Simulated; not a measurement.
NbIr: stiffness from a series of strains

```xyz
2
Lattice="2.8480 0.0000 0.0000 0.0000 2.8480 0.0000 0.0000 0.0000 3.8630" Properties=species:S:1:pos:R:3 pbc="T T T"
Nb    1.4240    1.4240    1.9315
Ir    0.0000    0.0000    0.0000
```

Atoms are numbered in the order listed.

The geometry is COD entry 2310164, unchecked; take it as a test cell.

No spin–orbit coupling, which matters for the heavy atoms here.

All numbers below come from DFT, LDA, all-electron LAPW, scalar-relativistic.

Settings: a Γ-centred 14×14×11 k mesh, Fermi–Dirac smearing of 0.08 eV, basis error target 0.25 meV/atom, no spin polarisation.

The strain is applied along the Cartesian axes of the cell as listed (the other components stay zero). Fractional coordinates are held (clamped ions).

σ is the change of stress from the unstrained cell, whose pressure is -6.69 GPa (positive in compression); in σ tension is positive, so slopes are stress–strain coefficients at that pressure. In a metal the k mesh adds noise.

Only quantities that a quadratic follows smoothly over the whole series are listed; rougher ones are left out.

```tsv
εxx = εyy	σzz (GPa)	σxx (GPa)
-0.0200	-8.84	-12.72
-0.0100	-4.12	-6.08
0.0000	0.00	0.00
0.0200	6.94	10.47
```

(1) Fit the series and read off the stiffness at zero strain.

(2) One run, at εxx = εyy = 0.0100, is withheld. Predict its row.

## Answers

(1) Least-squares fits y = p0 + p1 x + p2 x² to the rows give σzz (GPa): p1 = 394, p2 = -2400; σxx (GPa): p1 = 580, p2 = -2800. So C13 + C23 = 394 GPa and C11 + C12 = 580 GPa, for these axes.

(2) The fits give 3.72, 5.52; the run gave 3.64, 5.52.

Timing: 5 timed runs behind this (inputs of 2 atoms) took 48 to 65 s of wall time each (median 54 s), on one thread of AMD EPYC 9R45 (Zen 5). Launch command: `dft run input.yaml --threads 1 --pin off --max-ram 3072MiB --backend cpu --events-out ev --progress --plain --runs-dir out`. The hosts were shared with other jobs. The program was a development build.
